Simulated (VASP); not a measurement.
# Be₂C: convergence, self-consistent run

Be₂C, Fm-3m (no. 225), 3 atoms in the cell. PBE; PAW potentials C, Be (PBE set). VASP 6.6.1.

Wanted: levels at the zone centre within 0.01 eV.

What the run is for: levels; Accuracy asked: standard.

Levels at the zone centre: counted from the valence top at that point.

POSCAR:
```
Be2C
1.0
    0.0000000000      2.1650000000      2.1650000000
    2.1650000000      0.0000000000      2.1650000000
    2.1650000000      2.1650000000      0.0000000000
C Be
1 2
Direct
    0.0000000000      0.0000000000      0.0000000000
    0.7500000000      0.7500000000      0.7500000000
    0.2500000000      0.2500000000      0.2500000000
```

The series start from Plane-wave cutoff (eV): 520; k-point mesh: 9 × 9 × 9; Precision mode (PREC): Accurate; Electronic threshold (eV): 1e-6; Bands in all (NBANDS): 15; Aspherical gradient terms in the spheres (LASPH): yes; Electronic algorithm: ALGO=Normal; Density mixing: defaults; Use of symmetry (ISYM): defaults. Each series keeps the choices made before it, and each single choice may use up half of a tolerance.

## Plane-wave cutoff (eV)

| Plane-wave cutoff (eV) | Levels at the zone centre, largest deviation (eV) | SCF iterations | Time (s) |
|---|---|---|---|
| 320 | 0.021 | 12 | 4.0 |
| 400 | 0.005 | 12 | 4.7 |
| 460 | 0.002 | 12 | 6.7 |
| 520 | 0.002 | 12 | 6.0 |
| 600 | 0.001 | 12 | 7.0 |
| 700 | 0.000 | 12 | 10 |
| 840 (reference) | 0.000 | 12 | 12 |

Chosen: 400, the loosest value from which every tighter one stays within half of the tolerance.

## k-point mesh

| k-point mesh | Levels at the zone centre, largest deviation (eV) | SCF iterations | Time (s) |
|---|---|---|---|
| 3 × 3 × 3 | 0.124 | 12 | 1.5 |
| 4 × 4 × 4 | 0.033 | 12 | 1.9 |
| 5 × 5 × 5 | 0.010 | 12 | 2.1 |
| 6 × 6 × 6 | 0.003 | 12 | 2.6 |
| 7 × 7 × 7 | 0.001 | 12 | 3.0 |
| 9 × 9 × 9 | 0.000 | 12 | 4.7 |
| 11 × 11 × 11 | 0.000 | 12 | 6.4 |
| 14 × 14 × 14 | 0.000 | 12 | 10 |
| 17 × 17 × 17 (reference) | 0.000 | 12 | 16 |

Chosen: 6 × 6 × 6.

## Precision mode (PREC)

| Precision mode (PREC) | Levels at the zone centre, largest deviation (eV) | SCF iterations | Time (s) |
|---|---|---|---|
| SingleN | 0.000 | 12 | 1.8 |
| Normal | 0.000 | 12 | 1.9 |
| Accurate (reference) | 0.000 | 12 | 2.6 |

Chosen: SingleN.

## Electronic threshold (eV)

| Electronic threshold (eV) | Levels at the zone centre, largest deviation (eV) | SCF iterations | Time (s) |
|---|---|---|---|
| 0.001 | 0.008 | 9 | 1.4 |
| 0.0001 | 0.002 | 10 | 1.6 |
| 1e-5 | 0.000 | 11 | 1.7 |
| 1e-6 | 0.000 | 12 | 1.8 |
| 1e-7 | 0.000 | 13 | 1.8 |
| 1e-8 (reference) | 0.000 | 14 | 2.0 |

Chosen: 0.0001.

## Bands in all (NBANDS)

| Bands in all (NBANDS) | Levels at the zone centre, largest deviation (eV) | SCF iterations | Time (s) |
|---|---|---|---|
| 5 | 0.005 | 9 | 1.0 |
| 6 | 0.004 | 9 | 1.0 |
| 8 | 0.004 | 9 | 1.2 |
| 10 | 0.003 | 10 | 1.3 |
| 15 | 0.001 | 10 | 1.6 |
| 26 (reference) | 0.000 | 10 | 2.1 |

Chosen: 5.

## Aspherical gradient terms in the spheres (LASPH)

| Aspherical gradient terms in the spheres (LASPH) | Levels at the zone centre, largest deviation (eV) | SCF iterations | Time (s) |
|---|---|---|---|
| yes | 0.000 | 9 | 1.0 |
| no | 0.000 | 9 | 0.7 |

Chosen: yes; no other choice that stays within half of the tolerance saves 30 % of the time.

## Electronic algorithm

| Electronic algorithm | Levels at the zone centre, largest deviation (eV) | SCF iterations | Time (s) |
|---|---|---|---|
| ALGO=Normal | 0.000 | 9 | 1.0 |
| ALGO=Fast | 0.012 | 13 | 1.3 |
| ALGO=VeryFast | 0.005 | 17 | 1.2 |
| ALGO=All ISEARCH=1 | 0.005 | 11 | 1.4 |
| ALGO=All ISEARCH=0 | 0.005 | 11 | 1.4 |
| ALGO=Damped TIME=0.4 | 0.001 | 17 | 1.5 |
| ALGO=Damped TIME=0.1 | 0.021 | 25 | 2.0 |

Chosen: ALGO=Normal.

All of these runs have EDIFF = 0.0001, as chosen above.

## Density mixing

| Density mixing | Levels at the zone centre, largest deviation (eV) | SCF iterations | Time (s) |
|---|---|---|---|
| defaults | 0.000 | 9 | 1.0 |
| BMIX=2.0 | 0.004 | 10 | 1.1 |
| AMIN=0.01 | 0.000 | 9 | 1.0 |
| AMIX=0.8 | 0.008 | 10 | 1.1 |
| AMIX=0.2 | 0.001 | 10 | 1.1 |
| MAXMIX=-10 | 0.000 | 9 | 1.0 |
| BMIX=0.0001 | 0.004 | 9 | 1.0 |

Chosen: defaults.

All of these runs have EDIFF = 0.0001, as chosen above.

## Use of symmetry (ISYM)

| Use of symmetry (ISYM) | Levels at the zone centre, largest deviation (eV) | SCF iterations | Time (s) |
|---|---|---|---|
| defaults | 0.000 | 9 | 1.0 |
| ISYM=1 | 0.000 | 9 | 1.0 |
| ISYM=0 | 0.000 | 9 | 2.4 |
| ISYM=-1 | 0.000 | 9 | 3.9 |

Chosen: defaults.

## All choices together

| Input | Levels at the zone centre, largest deviation (eV) | Time (s) |
|---|---|---|
| the program's defaults (naive) | 0.004 | 0.9 |
| chosen settings | 0.003 | 1.0 |
| reference settings throughout | 0.000 | 98 |

The tolerance is met.

Values of the reference run: Levels at the zone centre: 0, 0, 4.129 eV from the valence top at Gamma.

## The input

INCAR:
```
  GGA = PE
  ISMEAR = 0
  SIGMA = 0.03
  LWAVE = False
  LCHARG = False
  ISIF = 2
  PREC = SingleN
  LASPH = True
  LREAL = False
  ALGO = Normal
  EDIFF = 1E-4
  NELM = 120
  GGA_COMPAT = False
  ENCUT = 400
  EFERMI = MIDGAP
  NBANDS = 5
```

KPOINTS:
```
Automatic mesh
0
Gamma
  6 6 6
  0 0 0
```

Commands:
```
cat potpaw_PBE.64/C/POTCAR potpaw_PBE.64/Be/POTCAR > POTCAR
mpirun -np 1 vasp_std > vasp.out
```

The naive input happens to agree within the tolerance here, in 0.9 s.

The chosen input took VASP 6.6.1 1.0 s on 1 core (AMD EPYC 9R45 (Zen 5)), a shared host.

## An input that fails: cutoff far too low

It runs to its end, but against the unchanged starting input it is off by 0.032 eV in the levels at the zone centre.

Changes against the starting input:
```
- NELM = 120
- ENCUT = 520
+ NELM = 84
+ ENCUT = 220
```
